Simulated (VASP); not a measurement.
Input of a VASP 6.6.1 run:

Contents of POSCAR:

```
Nb2O5
1.0
    3.0911020000     -2.6263060000      0.0000000000
    3.0911020000      2.6263060000      0.0000000000
   -2.8001590000      0.0000000000      5.1307430000
Nb O
2 5
Direct
    0.1503020000      0.2290920000      0.2950590000
    0.7709080000      0.8496980000      0.7049410000
    0.3626840000      0.7910660000      0.3537340000
    0.7621140000      0.8840800000      0.0360490000
    0.1159200000      0.2378860000      0.9639510000
    0.2089340000      0.6373160000      0.6462660000
    0.7171400000      0.2828600000      0.5000000000
```

INCAR.step1

```
SYSTEM = Nb2O5
  PREC = Accurate
  ENCUT = 520
  EDIFF = 1E-6
  ISMEAR = -1
  SIGMA = 0.05
  LREAL = .FALSE.
  LASPH = .TRUE.
  NELM = 80
  ALGO = Normal
  ISIF = 2
  LWAVE = .FALSE.
  LCHARG = .TRUE.
  LMAXMIX = 4
  GGA = RE
  NBANDS = 37
```

File KPOINTS.step1:

```
Automatic mesh
0
G
  7 7 5
  0 0 0
```

Contents of INCAR.step2:

```
SYSTEM = Nb2O5
  PREC = Accurate
  ENCUT = 520
  EDIFF = 1E-6
  ISMEAR = 0
  SIGMA = 0.05
  LREAL = .FALSE.
  LASPH = .TRUE.
  NELM = 80
  ALGO = Normal
  ISIF = 2
  LWAVE = .FALSE.
  LCHARG = .FALSE.
  LMAXMIX = 4
  GGA = RE
  NBANDS = 37
  ICHARG = 11
```

Contents of KPOINTS.step2:

```
path XGY,LGZ,NGM,RG
15
line-mode
reciprocal
 0.0000000000 -0.5000000000  0.5000000000  X
 0.0000000000  0.0000000000  0.0000000000  G

 0.0000000000  0.0000000000  0.0000000000  G
-0.5000000000  0.0000000000  0.0000000000  Y

-0.5000000000 -0.5000000000  0.5000000000  L
 0.0000000000  0.0000000000  0.0000000000  G

 0.0000000000  0.0000000000  0.0000000000  G
 0.5000000000  0.0000000000 -0.5000000000  Z

 0.5000000000 -0.5000000000  0.0000000000  N
 0.0000000000  0.0000000000  0.0000000000  G

 0.0000000000  0.0000000000  0.0000000000  G
 0.0000000000  0.0000000000 -0.5000000000  M

 0.0000000000 -0.5000000000  0.0000000000  R
 0.0000000000  0.0000000000  0.0000000000  G
```

Potentials or basis: VASP PAW PBE potentials, release 64 (Nb_sv, O).

Launch:

```sh
$ cat potpaw_PBE.64/Nb_sv/POTCAR potpaw_PBE.64/O/POTCAR > POTCAR
$ cp INCAR.step1 INCAR
$ cp KPOINTS.step1 KPOINTS
$ mpirun -np 1 vasp_std > vasp.out
$ cp INCAR.step2 INCAR
$ cp KPOINTS.step2 KPOINTS
$ mpirun -np 1 vasp_std > vasp.out
```

**Question.** Estimate the band gap along the path.

**Answer.** 1.90 eV, indirect (least direct gap 2.43 eV).

**Question.** Predict the band gap on the k mesh.

**Answer.** 1.95 eV, indirect (least direct gap 2.43 eV).

Levels at the corners of the path, in eV from the valence-band top:
| point | band 25 | band 26 | band 27 | band 28 | band 29 | band 30 | band 31 | band 32 |
| --- | --- | --- | --- | --- | --- | --- | --- | --- |
| X | -1.51 | -1.32 | -1.07 | -0.61 | 2.59 | 3.07 | 3.38 | 3.80 |
| Γ | -1.65 | -1.41 | -1.02 | 0.00 | 2.95 | 3.06 | 3.36 | 3.86 |
| Γ | -1.65 | -1.41 | -1.02 | 0.00 | 2.95 | 3.06 | 3.36 | 3.86 |
| Y | -1.61 | -0.86 | -0.76 | -0.66 | 1.90 | 2.89 | 3.37 | 3.90 |
| L | -1.73 | -1.15 | -0.55 | -0.31 | 2.13 | 2.52 | 2.88 | 3.44 |
| Γ | -1.65 | -1.41 | -1.02 | 0.00 | 2.95 | 3.06 | 3.36 | 3.86 |
| Γ | -1.65 | -1.41 | -1.02 | 0.00 | 2.95 | 3.06 | 3.36 | 3.86 |
| Z | -1.51 | -1.32 | -1.07 | -0.61 | 2.59 | 3.07 | 3.38 | 3.80 |
| N | -1.37 | -1.13 | -0.52 | -0.28 | 2.21 | 2.37 | 3.09 | 3.84 |
| Γ | -1.65 | -1.41 | -1.02 | 0.00 | 2.95 | 3.06 | 3.36 | 3.86 |
| Γ | -1.65 | -1.41 | -1.02 | 0.00 | 2.95 | 3.06 | 3.36 | 3.86 |
| M | -1.61 | -1.08 | -0.83 | -0.81 | 3.13 | 3.28 | 3.32 | 3.98 |
| R | -1.61 | -0.86 | -0.76 | -0.66 | 1.90 | 2.89 | 3.37 | 3.90 |
| Γ | -1.65 | -1.41 | -1.02 | 0.00 | 2.95 | 3.06 | 3.36 | 3.86 |

Caveat: the log is that of the step along the path at fixed density, whose energy, stress, charges and moments have no meaning. A hybrid or GW would open this gap; revPBE tends to underestimate it.

Time and hardware: the revPBE band structure behind this (7 atoms in its input) took 7.5 min (wall time) on one MPI rank of AMD EPYC 7R43 (Zen 3). The host was shared with other jobs, which can slow a run.
